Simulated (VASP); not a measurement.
# AlP (F-43m) in VASP: further runs

Runs on AlP. Level: PBE. Tasks: single point.

Program: VASP 6.6.1. These are calculated values, not measurements. Logs are shortened: lines on timing, memory, paths and dates and some standing lists are left out, and cuts for length are marked.

**1. The undisturbed crystal**

It takes space group F-43m (No. 216, cubic). The conventional cell has a = 5.507 Å, b = 5.507 Å, c = 5.507 Å, α = 90.00°, β = 90.00°, γ = 90.00°. Al (site symmetry -43m) has 4 P at 2.38 Å as nearest neighbours. P (site symmetry -43m) has 4 Al at 2.38 Å as nearest neighbours.

**2. Single point, PBE (P replaced by As, lengths x 1.032, strained and moved within the space group)**

Contents of INCAR:

```
SYSTEM = AlAs
PREC = Accurate
ENCUT = 520
EDIFF = 1E-7
ISMEAR = 0
SIGMA = 0.1
LREAL = .False.
LASPH = .True.
NELM = 100
ALGO = Normal
ISIF = 2
LWAVE = .False.
LCHARG = .False.
GGA = PE
NBANDS = 11
```

Contents of KPOINTS:

```
Automatic mesh
0
Gamma
  6 6 6
  0 0 0
```

Contents of POSCAR:

```
AlAs
1.0
    0.0000000000      2.9122506862      2.9122506862
    2.9122506862      0.0000000000      2.9122506862
    2.9122506862      2.9122506862      0.0000000000
Al As
1 1
Direct
    0.0000000000      0.0000000000      0.0000000000
    0.7500000000      0.7500000000      0.7500000000
```

Potentials or basis: VASP PAW PBE potentials, release 64 (Al, As).

Command:

```console
$ cat potpaw_PBE.64/Al/POTCAR potpaw_PBE.64/As/POTCAR > POTCAR
$ mpirun -np 1 vasp_std > vasp.out
```

OUTCAR:

```text
SYSTEM = AlAs
   PREC = Accurate
   ENCUT = 520
   EDIFF = 1E-7
   ISMEAR = 0
   LREAL = .False.
   LASPH = .True.
   NELM = 100
   ISIF = 2
   GGA = PE

 ion  position               nearest neighbor table
   1  0.000  0.000  0.000-   2 2.52   2 2.52   2 2.52   2 2.52
   2  0.750  0.750  0.750-   1 2.52   1 2.52   1 2.52   1 2.52

  LATTYP: Found a face centered cubic cell.
 ALAT       =     5.8245013724

  Lattice vectors:

 A1 = (   0.0000000000,   2.9122506862,   2.9122506862)
 A2 = (   2.9122506862,   0.0000000000,   2.9122506862)
 A3 = (   2.9122506862,   2.9122506862,   0.0000000000)

Analysis of symmetry for initial positions (statically):
=====================================================================
 Subroutine PRICEL returns:
 Original cell was already a primitive cell.

 Routine SETGRP: Setting up the symmetry group for a
 face centered cubic supercell.

 Subroutine GETGRP returns: Found 24 space group operations
 (whereof 24 operations were pure point group operations)
 out of a pool of 48 trial point group operations.

The static configuration has the point symmetry T_d .

Analysis of symmetry for dynamics (positions and initial velocities):
=====================================================================
 Subroutine PRICEL returns:
 Original cell was already a primitive cell.

 Routine SETGRP: Setting up the symmetry group for a
 face centered cubic supercell.

 Subroutine GETGRP returns: Found 24 space group operations
 (whereof 24 operations were pure point group operations)
 out of a pool of 48 trial point group operations.

The dynamic configuration has the point symmetry T_d .

 Subroutine INISYM returns: Found 24 space group operations
 (whereof 24 operations are pure point group operations),
 and found     1 'primitive' translations

----------------------------------------------------------------------------------------

                                     Primitive cell

  volume of cell :      49.3988

  direct lattice vectors                    reciprocal lattice vectors
     0.000000000  2.912250686  2.912250686    -0.171688517  0.171688517  0.171688517
     2.912250686  0.000000000  2.912250686     0.171688517 -0.171688517  0.171688517
     2.912250686  2.912250686  0.000000000     0.171688517  0.171688517 -0.171688517

  length of vectors
     4.118544417  4.118544417  4.118544417     0.297373234  0.297373234  0.297373234

  position of ions in fractional coordinates (direct lattice)
     0.000000000  0.000000000  0.000000000
     0.750000000  0.750000000  0.750000000

  ion indices of the primitive-cell ions
   primitive index   ion index
                 1           1
                 2           2

----------------------------------------------------------------------------------------

 KPOINTS: Automatic mesh

Automatic generation of k-mesh.
 Grid dimensions read from file:
 generate k-points for:    6    6    6

 Generating k-lattice:

  Cartesian coordinates                     Fractional coordinates (reciprocal lattice)
    -0.028614753  0.028614753  0.028614753     0.166666667  0.000000000  0.000000000
     0.028614753 -0.028614753  0.028614753     0.000000000  0.166666667  0.000000000
     0.028614753  0.028614753 -0.028614753     0.000000000  0.000000000  0.166666667

  Length of vectors
     0.049562206  0.049562206  0.049562206

  Shift w.r.t. Gamma in fractional coordinates (k-lattice)
     0.000000000  0.000000000  0.000000000

 Subroutine IBZKPT returns following result:
 ===========================================

 Found     16 irreducible k-points:

 Following reciprocal coordinates:
            Coordinates               Weight
  0.000000  0.000000  0.000000      1.000000
  0.166667  0.000000  0.000000      8.000000
  0.333333  0.000000  0.000000      8.000000
  0.500000  0.000000  0.000000      4.000000
  0.166667  0.166667  0.000000      6.000000
  0.333333  0.166667  0.000000     24.000000
[... 8 lines left out ...]
 -0.333333  0.333333  0.166667     24.000000
 -0.333333  0.500000  0.166667     12.000000
   k-points           NKPTS =     16   k-points in BZ     NKDIM =     16   number of bands    NBANDS=     11
   number of dos      NEDOS =    301   number of ions     NIONS =      2
   total plane-waves  NPLWV =  32768
   dimension x,y,z NGX =    32 NGY =   32 NGZ =   32
   dimension x,y,z NGXF=    64 NGYF=   64 NGZF=   64
   ions per type =               1   1
   NGX,Y,Z   is equivalent  to a cutoff of  12.92, 12.92, 12.92 a.u.
   NGXF,Y,Z  is equivalent  to a cutoff of  25.83, 25.83, 25.83 a.u.
 SYSTEM =  AlAs
   PREC   = accura    normal or accurate (medium, high low for compatibility)
   ISTART =      0    job   : 0-new  1-cont  2-samecut
   ICHARG =      2    charge: 1-file 2-atom 10-const
   ISPIN  =      1    spin polarized calculation?
   LNONCOLLINEAR =      F non collinear calculations
   LSORBIT =      F    spin-orbit coupling
   LASPH  =      T    aspherical Exc in radial PAW
   ENCUT  =  520.0 eV  38.22 Ry    6.18 a.u.   7.66  7.66  7.66*2*pi/ulx,y,z
   NELM   =    100;   NELMIN=  2; NELMDL= -5     # of ELM steps
   EDIFF  = 0.1E-06   stopping-criterion for ELM
   LREAL  =      F    real-space projection
   EDIFFG = 0.1E-05   stopping-criterion for IOM
   NSW    =      0    number of steps for IOM
   IBRION =     -1    ionic relax: 0-MD 1-quasi-New 2-CG
   NFREE  =      0    steps in history (QN), initial steepest desc. (CG)
   ISIF   =      2    stress and relaxation
   ISYM   =      2    0-nonsym 1-usesym 2-fastsym
   POTIM  = 0.5000    time-step for ionic-motion
   TEBEG  =    0.0;   TEEND  =   0.0 temperature during run
   PSTRESS=    0.0 pullay stress
   NELECT =       8.0000    total number of electrons
   NUPDOWN=      -1.0000    fix difference up-down
   EMIN   =  10.00;   EMAX   =-10.00  energy-range for DOS
   EFERMI =   0.00;   METHOD = LEGACY
   ISMEAR =     0;   SIGMA  =   0.10  broadening in eV -4-tet -1-fermi 0-gaus
   EFERMI_NEDOS =   21; number of points for ismear=-14 and -15
   IALGO  =     38    algorithm
   IMIX   =      4    mixing-type and parameters
     AMIX     =   0.40;   BMIX     =  1.00
     AMIX_MAG =   1.60;   BMIX_MAG =  1.00
  volume/ion in A,a.u.               =      24.70       166.68
  Fermi-wavevector in a.u.,A,eV,Ry     =   0.892345  1.686287 10.834039  0.796279
  Thomas-Fermi vector in A             =   2.014282
   LORBIT       =      0    0 simple, 1 ext, 2 COOP (PROOUT), +10 PAW based schemes
   GGA     = PE    functional components
   LHFCALC =     F    Hartree Fock is set to
   AEXX    =    0.0000 exact exchange contribution
   IVDW    =     0    specifies the selected vdW correction
   LEPSILON=     F    determine dielectric tensor
   LRPA    =     F    only Hartree local field effects (RPA)
 non-spin polarized calculation
 Gauss-broadening in eV      SIGMA  =   0.10
  energy-cutoff  :      520.00
  volume of cell :       49.40
 maximum number of plane-waves:      1363
 NGX is ok and might be reduce to    32
   NGX = 15   NGY = 15   NGZ = 15

 number of electron       7.9999999 magnetization

 Free energy of the ion-electron system (eV)
  ---------------------------------------------------
  ext. energy  EPLUGINS =         0.00000000
  ---------------------------------------------------
  free energy    TOTEN  =        -9.35624190 eV

  energy without entropy =       -9.35624190  energy(sigma->0) =       -9.35624190

 E-fermi :   3.6297     XC(G=0):  -8.7097

 val. band max:        3.1965847792   @ k =   0.0000   0.0000   0.0000
 cond. band min:       4.5944105994   @ k =   0.0000   0.0000   0.0000
 fundamental gap:      1.3978258202
 Fermi energy:         3.6297035941

 k-point     1 :       0.0000    0.0000    0.0000
  band No.  band energies     occupation
      1      -8.2127      2.00000
      2       3.1966      2.00000
      3       3.1966      2.00000
      4       3.1966      2.00000
      5       4.5944      0.00000
      6       7.3349      0.00000
      7       7.3349      0.00000
      8       7.3349      0.00000
      9      11.6206      0.00000
     10      12.0374      0.00000
     11      12.0374      0.00000

 k-point     2 :       0.1667    0.0000    0.0000
  band No.  band energies     occupation
      1      -7.9739      2.00000
      2       1.1391      2.00000
      3       2.9546      2.00000
      4       2.9546      2.00000
      5       5.5716      0.00000
      6       7.7418      0.00000
      7       7.7418      0.00000
      8       8.0307      0.00000
      9      11.3159      0.00000
     10      11.3159      0.00000
     11      12.5684      0.00000

 k-point     3 :       0.3333    0.0000    0.0000
  band No.  band energies     occupation
      1      -7.3803      2.00000
      2      -1.0553      2.00000
      3       2.5818      2.00000
      4       2.5818      2.00000
      5       5.2351      0.00000
      6       7.9383      0.00000
      7       7.9383      0.00000
      8      10.2648      0.00000
      9      12.0170      0.00000
     10      12.0170      0.00000
     11      12.1927      0.00000

 k-point     4 :       0.5000    0.0000    0.0000
  band No.  band energies     occupation
      1      -6.9810      2.00000
      2      -2.0170      2.00000
      3       2.4302      2.00000
      4       2.4302      2.00000
      5       5.0251      0.00000
      6       7.8040      0.00000
      7       7.8040      0.00000
      8      10.7711      0.00000
      9      13.7097      0.00000
     10      14.3515      0.00000
     11      14.3515      0.00000
[... 127 lines left out ...]
 k-point    14 :       0.5000    0.3333    0.1667
  band No.  band energies     occupation
      1      -6.9262      2.00000
      2      -1.2504      2.00000
      3       0.7208      2.00000
      4       1.6985      2.00000
      5       6.7993      0.00000
      6       7.4045      0.00000
      7       8.2235      0.00000
      8      10.7004      0.00000
      9      12.0188      0.00000
     10      13.4389      0.00000
     11      15.6032      0.00000

 k-point    15 :      -0.3333    0.3333    0.1667
  band No.  band energies     occupation
      1      -6.6262      2.00000
      2      -1.6753      2.00000
      3       0.3057      2.00000
      4       1.3606      2.00000
      5       7.0151      0.00000
      6       7.5862      0.00000
      7       9.5065      0.00000
      8      10.3415      0.00000
      9      11.1471      0.00000
     10      14.1771      0.00000
     11      15.3260      0.00000

 k-point    16 :      -0.3333    0.5000    0.1667
  band No.  band energies     occupation
      1      -6.4908      2.00000
      2      -1.7574      2.00000
      3       0.5385      2.00000
      4       0.7636      2.00000
      5       6.3629      0.00000
      6       7.1337      0.00000
      7       9.9565      0.00000
      8      10.6236      0.00000
      9      13.1954      0.00000
     10      14.8548      0.00000
     11      15.1839      0.00000

------------------------ aborting loop because EDIFF is reached ----------------------------------------

  FORCE on cell =-STRESS in cart. coord.  units (eV):
  Direction    XX          YY          ZZ          XY          YZ          ZX
  --------------------------------------------------------------------------------------
  -------------------------------------------------------------------------------------
  Total       -0.8903968     -0.8903968     -0.8903968     -0.0000000     -0.0000000     -0.0000000
  in kB      -28.8787191    -28.8787191    -28.8787191     -0.0000000     -0.0000000     -0.0000000
  external PRESSURE =     -28.8787191 kB  Pullay stress =       0.0000000 kB

 VOLUME and BASIS-vectors are now :
 -----------------------------------------------------------------------------
  energy-cutoff  :      520.00
  volume of cell :       49.40
      direct lattice vectors                 reciprocal lattice vectors
     0.000000000  2.912250686  2.912250686    -0.171688517  0.171688517  0.171688517
     2.912250686  0.000000000  2.912250686     0.171688517 -0.171688517  0.171688517
     2.912250686  2.912250686  0.000000000     0.171688517  0.171688517 -0.171688517

 POSITION                                       TOTAL-FORCE (eV/Angst)
 -----------------------------------------------------------------------------------
      0.00000      0.00000      0.00000         0.000000      0.000000      0.000000
      4.36838      4.36838      4.36838        -0.000000     -0.000000     -0.000000
 -----------------------------------------------------------------------------------
    total drift:                                0.000000      0.000000      0.000000

  FREE ENERGIE OF THE ION-ELECTRON SYSTEM (eV)
  ---------------------------------------------------
  free  energy   TOTEN  =        -9.3562419048 eV

  energy  without entropy=       -9.3562419048  energy(sigma->0) =       -9.35624190
```

Wall time 7.7 s (1 thread of AMD EPYC 9R14 (Zen 4), shared host); peak memory 0.14 GiB.

Results:

```
Free energy            : -9.3562 eV
Pressure               : -2.9 GPa
Band gap on the k mesh : 1.40 eV, direct
```

A k mesh can miss the band edges.

**3. Single point, PBE (Al replaced by B, lengths x 0.903, strained and moved within the space group)**

Contents of INCAR:

```
SYSTEM = BP
  PREC = Accurate
  ENCUT = 520
  EDIFF = 1E-6
  ISMEAR = 0
  SIGMA = 0.02
  LREAL = .FALSE.
  LASPH = .TRUE.
  NELM = 100
  ALGO = Fast
  ISIF = 2
  LWAVE = .FALSE.
  LCHARG = .TRUE.
  GGA = PE
  LELF = .TRUE.
  LVHAR = .TRUE.
  NBANDS = 11
```

Contents of KPOINTS:

```
Automatic mesh
0
G
  10 10 10
  0 0 0
```

Contents of POSCAR:

```
BP
1.0
    0.0000000000      2.5684415563      2.5684415563
    2.5684415563      0.0000000000      2.5684415563
    2.5684415563      2.5684415563      0.0000000000
B P
1 1
Direct
    0.0000000000      0.0000000000      0.0000000000
    0.7500000000      0.7500000000      0.7500000000
```

Potentials or basis: VASP PAW PBE potentials, release 64 (B, P).

Command:

```console
$ cat potpaw_PBE.64/B/POTCAR potpaw_PBE.64/P/POTCAR > POTCAR
$ mpirun -np 1 vasp_std > vasp.out
```

It took 12 s on 1 thread of AMD EPYC 9R14 (Zen 4), shared host; peak memory 0.12 GiB.

Results (log left out):

- Free energy: -11.6727 eV
- Pressure: -28.5 GPa
- Band gap on the k mesh: 1.64 eV, indirect (least direct gap 2.49 eV)

Levels at points of the mesh, in eV from the valence-band top:
```
           k point  band 2  band 3  band 4  band 5  band 6  band 7
(0.00, 0.00, 0.00)    0.00    0.00    0.00    2.49    3.02    3.02
(0.50, 0.00, 0.00)   -6.74   -1.28   -1.28    1.82    4.39    4.39
(0.50, 0.50, 0.00)   -6.86   -2.86   -2.86    1.83    1.96    8.91
```

Caveat: so large a pressure means that the cell lies far from this level's equilibrium, or that cutoff or potentials fall short.

**4. Single point, PBE (strained and moved within a subgroup)**

Contents of INCAR:

```
PREC = Accurate
ENCUT = 520
EDIFF = 1E-7
ISMEAR = 0
SIGMA = 0.02
LREAL = False
LASPH = True
NELM = 100
ALGO = Normal
ISIF = 2
LWAVE = False
LCHARG = False
GGA = PE
NBANDS = 11
```

Contents of KPOINTS:

```
Automatic mesh
0
Gamma
  8 8 8
```

Contents of POSCAR:

```
AlP
1.0
   -0.0306891300      2.6469783450      2.6469783450
    2.6996077500     -0.0698545650      2.6861437800
    2.6996077500      2.6861437800     -0.0698545650
Al P
1 1
Direct
   -0.0424937905      0.0243406037      0.0243406037
    0.7924937905      0.7256593963      0.7256593963
```

Potentials or basis: VASP PAW PBE potentials, release 64 (Al, P).

Command:

```console
$ cat potpaw_PBE.64/Al/POTCAR potpaw_PBE.64/P/POTCAR > POTCAR
$ mpirun -np 1 vasp_std > vasp.out
```

It took 32 s on 1 thread of AMD EPYC 9R14 (Zen 4), shared host; peak memory 0.16 GiB.

It converged, with:

| Quantity | Value |
| --- | --- |
| Free energy | -10.0077 eV |
| Pressure | 6.3 GPa |
| Largest force | 2.130 eV/Å |
| Band gap on the k mesh | 0.31 eV, indirect (least direct gap 2.50 eV) |

Forces on the atoms (eV/Å):
```
Al  -2.030  0.455  0.455
P    2.030 -0.455 -0.455
```

Stress tensor (GPa, compression positive):
```
 3.97  2.94  2.94
 2.94  7.48 -5.53
 2.94 -5.53  7.48
```

Levels at points of the mesh, in eV from the valence-band top:
```tsv
k point	band 1	band 2	band 3	band 4	band 5	band 6	band 7	band 8
(0.00, 0.00, 0.00)	-12.50	-1.64	-0.89	0.00	2.50	3.78	3.80	4.09
(0.50, 0.00, 0.00)	-10.90	-5.86	-2.20	-1.53	1.88	3.50	3.80	7.17
(0.00, 0.50, 0.00)	-10.74	-6.84	-1.87	-0.81	2.22	3.80	4.81	7.44
(0.50, 0.50, 0.00)	-10.08	-6.27	-3.03	-2.78	0.57	1.53	10.06	10.59
(0.00, 0.50, 0.50)	-10.12	-6.18	-3.56	-2.34	0.31	1.97	10.30	10.59
(0.50, 0.50, 0.50)	-10.67	-6.35	-2.38	-1.07	1.71	3.28	4.38	7.12
```

Caveat: forces of over 1 eV/Å show positions far from the minimum, so gaps and moduli don't describe the material at rest. A k mesh can miss the band edges.

**5. Summary**

```csv
potentials or basis,cell,k mesh,smearing,gap on the mesh (eV),pressure (GPa)
"VASP PAW PBE potentials, release 64 (Al, As)","P replaced by As, lengths x 1.032, strained and moved within the space group",6 × 6 × 6,gaussian 0.1 eV,1.40,-2.9
"VASP PAW PBE potentials, release 64 (B, P)","Al replaced by B, lengths x 0.903, strained and moved within the space group",10 × 10 × 10,gaussian 0.02 eV,1.64,-28.5
"VASP PAW PBE potentials, release 64 (Al, P)",strained and moved within a subgroup,8 × 8 × 8,gaussian 0.02 eV,0.31,6.3
```

Alike in all rows: task single point; level PBE; no spin polarisation; cutoff (eV) 520.

Caveats: so large a pressure means that the cell lies far from this level's equilibrium, or that cutoff or potentials fall short (some runs); forces of over 1 eV/Å show positions far from the minimum, so gaps and moduli don't describe the material at rest (some runs).

Absolute energies hang on the potentials; compare differences alone.
